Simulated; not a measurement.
## SnSeS (P3m1) at 4 levels of theory

One geometry, relaxed with PBE; plane waves with PAW potentials, scalar-relativistic. No spin polarisation. Gaps are the least over mesh and band path; pressure is positive in compression, and isn't given for hybrids.

```
Sn Se S
1.0
     3.78807    0.00000    0.00000
    -1.89404    3.28057    0.00000
     0.00000    0.00000    6.91021
Sn Se S
1 1 1
Direct
  0.33333 0.66667 0.00725
  0.00000 0.00000 0.77409
  0.66667 0.33333 0.21866
```

| level | cutoff (eV) | k mesh | gap (eV) | pressure (GPa) |
| --- | --- | --- | --- | --- |
| PBE | 420 | 12×12×4 | 0.92 | 0.0 |

**Question.** What comes out on the same cell with r2SCAN, HSE06, PBEsol?

**Answer.**
```csv
level,cutoff (eV),k mesh,gap (eV),pressure (GPa)
r2SCAN,500,12×12×4,1.20,-1.9
HSE06,420,6×6×4,1.61,-
PBEsol,420,12×12×4,0.85,-2.3
```

The cell holds layers, chains or molecules and no dispersion correction was added, so their binding is poorly described.

It was relaxed from a Materials Project cell.

Cost: 5 of the runs behind this (inputs of 3 atoms) needed 13 s to 10 min of wall time each (median 39 s), on one thread of Intel Xeon 6975P-C (Granite Rapids). The hosts were shared with other jobs. The program was a development build.
